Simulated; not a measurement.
A first try at a scan of the Hubbard U of GdS, space group Fm-3m, using the Python package of the program (0.2.0).

`run_plus_u.py`:
```python
# -*- coding: utf-8 -*-
"""How the states of GdS follow the Hubbard U."""

import dft as az
import numpy as np
from tabulate import tabulate


def count_gap(report):
    # lowest empty less highest filled band, counting bands; zero where they overlap
    return max(report.get("gap_by_band_count_ev") or 0.0, 0.0)

crystal = (
    az.Lattice.from_parameters(3.953573, 3.953573, 3.953573, alpha=60.0, beta=60.0, gamma=60.0)
    .atom("Gd", (0.0, 0.0, 0.0))
    .atom("S", (0.5, 0.5, 0.5))
    .moments(Gd=7)
)

calculation = (
    crystal.calculation()
    .kpoints(mesh=(9, 9, 9))
    .spin("collinear")
    .occupations("fermi_dirac", width=100 * az.meV)
    .basis(34 * az.Ry)
    .functional("PBEsol")
    .band_table()
)
rows = []
for u in [0.0, 2.0, 4.0, 6.0]:
    report = calculation.hubbard("Gd", "f", u_eff=u).run(threads=1, pin="off").report()
    shell = report["hubbard"]["n_scf"]
    rows.append((u, count_gap(report), sum(shell) / len(shell), max(abs(m) for m in report["site_moments_mub"]), report["n_iterations"]))
print(tabulate(rows, headers=["U_eff eV", "gap by band count eV", "Gd f occupation (projector)", "largest moment muB", "iterations"], floatfmt=".4f", tablefmt="plain"))
```

`python run_plus_u.py` gives:
```text
Traceback (most recent call last):
  File "run_plus_u.py", line 31, in <module>
    report = calculation.hubbard("Gd", "f", u_eff=u).run(threads=1, pin="off").report()
TypeError: 'dict' object is not callable
```

What is wrong, and how is it mended?

The fault: report is a dict, not a method. The correction:

```diff
--- before
+++ after
@@ -30,3 +30,3 @@
 for u in [0.0, 2.0, 4.0, 6.0]:
-    report = calculation.hubbard("Gd", "f", u_eff=u).run(threads=1, pin="off").report()
+    report = calculation.hubbard("Gd", "f", u_eff=u).run(threads=1, pin="off").report
     shell = report["hubbard"]["n_scf"]
```

After the fix:

```console
$ python run_plus_u.py
  U_eff eV    gap by band count eV    Gd f occupation (projector)    largest moment muB    iterations
    0.0000                  0.0000                         7.2285                6.7636            10
    2.0000                  0.0000                         7.1155                6.9127            10
    4.0000                  0.0000                         7.0542                6.9945            10
    6.0000                  0.0000                         7.0309                7.0252            10
```

Reading the output:
- Open f shells: with a Hubbard U, without spin-orbit coupling; the state reached hangs on the start and needn't be the lowest.
- The mesh is modest for a metal, so energies can be off by several to tens of meV an atom and pressures by half a GPa or more; differences at equal mesh fare better.
- A gap by band count of zero or less means overlapping bands, a metal.
- The structure comes from a database of computed cells and needn't be a stable or known phase.
- Gaps and levels are Kohn-Sham values on a finite set of k-points, without spin-orbit coupling.
- Shell occupations and the effect of U depend on the projectors; a run with no .spin step is spin-unpolarised, and each U may end in a state that isn't the lowest.
- Wall time of the script: 24 s on 1 thread of Arm Neoverse V2 (shared host), peak memory 0.51 GiB.

(A comment or docstring line of the script was reworded after the run, the code is as it ran.)
